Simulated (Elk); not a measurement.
ZnPt: near-edge spectrum at the Zn L3 edge

```xyz
2
Lattice="2.8640 0.0000 0.0000 0.0000 2.8640 0.0000 0.0000 0.0000 3.5100" Properties=species:S:1:pos:R:3 pbc="T T T"
Zn    1.4320    1.4320    1.7550
Pt    0.0000    0.0000    0.0000
```

Atom numbers follow the list: Zn1, Pt2.

The cell is COD entry 1522602, as deposited and not checked against the literature; nothing was relaxed.

Level of theory: DFT, PBE, all-electron APW+lo, Dirac cores, scalar-relativistic bands with second-variational spin-orbit coupling (Elk 11.2.3 with local patches).

Numerical set-up: a Γ-centred 11×11×9 k mesh, Fermi–Dirac smearing of 0.272 eV, R·Kmax = 8 on the mean sphere radius, lmax = 10, no spin polarisation; no run of a second program bears this one out, and levels, gaps and moments can depend on Elk's basis and start; Elk's second-variational spin–orbit coupling lacks p1/2 local orbitals, so p splittings of heavy atoms come out low, by 10 to 20 %.

The Zn 2p shell is put among the bands by a local orbital, and Im ε is summed over dipole transitions between independent particles: no core hole and no many-body shifts, Lorentzian width 0.27 eV, then smoothed by a Gaussian of σ = 0.45 eV. The mean is that of the xx, yy and zz components. Energies count from the threshold (the core level to the lowest empty state), 993 eV on the Kohn–Sham scale; measured edges lie higher. Transitions from the deeper spin–orbit partner start 23.5 eV higher and lie outside the range shown. Heights depend on the basis, and the smearing of the occupations adds weight just under the threshold. Peak positions grow less certain, by 1 to 2 eV, past some 12 eV over an onset, and fine ripples come from the finite k mesh.

Question: Where do the distinct peaks (prominence of 5 units or more within the range shown) of the orientation-averaged spectrum lie (height, with the largest as 100)?

Answer: 5.4 eV (68), 10.7 eV (93), 13.9 eV (100).

Question: Tabulate the spectrum, scaled to 100 at the maximum of the mean.

Answer: 
```json
{"E − threshold (eV)": "-1.4", "mean": "5", "E ∥ x": "5", "E ∥ y": "5", "E ∥ z": "5"}
{"E − threshold (eV)": "-0.1", "mean": "21", "E ∥ x": "21", "E ∥ y": "21", "E ∥ z": "20"}
{"E − threshold (eV)": "1.1", "mean": "41", "E ∥ x": "43", "E ∥ y": "43", "E ∥ z": "38"}
{"E − threshold (eV)": "2.4", "mean": "47", "E ∥ x": "48", "E ∥ y": "48", "E ∥ z": "46"}
{"E − threshold (eV)": "3.7", "mean": "66", "E ∥ x": "63", "E ∥ y": "63", "E ∥ z": "71"}
{"E − threshold (eV)": "5.0", "mean": "67", "E ∥ x": "68", "E ∥ y": "68", "E ∥ z": "63"}
{"E − threshold (eV)": "6.3", "mean": "63", "E ∥ x": "65", "E ∥ y": "65", "E ∥ z": "58"}
{"E − threshold (eV)": "7.5", "mean": "64", "E ∥ x": "66", "E ∥ y": "66", "E ∥ z": "60"}
{"E − threshold (eV)": "8.8", "mean": "78", "E ∥ x": "79", "E ∥ y": "79", "E ∥ z": "76"}
{"E − threshold (eV)": "10.1", "mean": "90", "E ∥ x": "88", "E ∥ y": "88", "E ∥ z": "95"}
{"E − threshold (eV)": "11.4", "mean": "87", "E ∥ x": "86", "E ∥ y": "86", "E ∥ z": "91"}
{"E − threshold (eV)": "12.6", "mean": "86", "E ∥ x": "88", "E ∥ y": "88", "E ∥ z": "82"}
{"E − threshold (eV)": "13.9", "mean": "100", "E ∥ x": "102", "E ∥ y": "102", "E ∥ z": "97"}
{"E − threshold (eV)": "15.2", "mean": "91", "E ∥ x": "94", "E ∥ y": "94", "E ∥ z": "85"}
{"E − threshold (eV)": "16.5", "mean": "89", "E ∥ x": "87", "E ∥ y": "87", "E ∥ z": "94"}
{"E − threshold (eV)": "17.7", "mean": "84", "E ∥ x": "81", "E ∥ y": "81", "E ∥ z": "90"}
```

Cost: the Elk run behind this (2 atoms in its input) took 17 min (wall time) on one thread (processor not recorded).
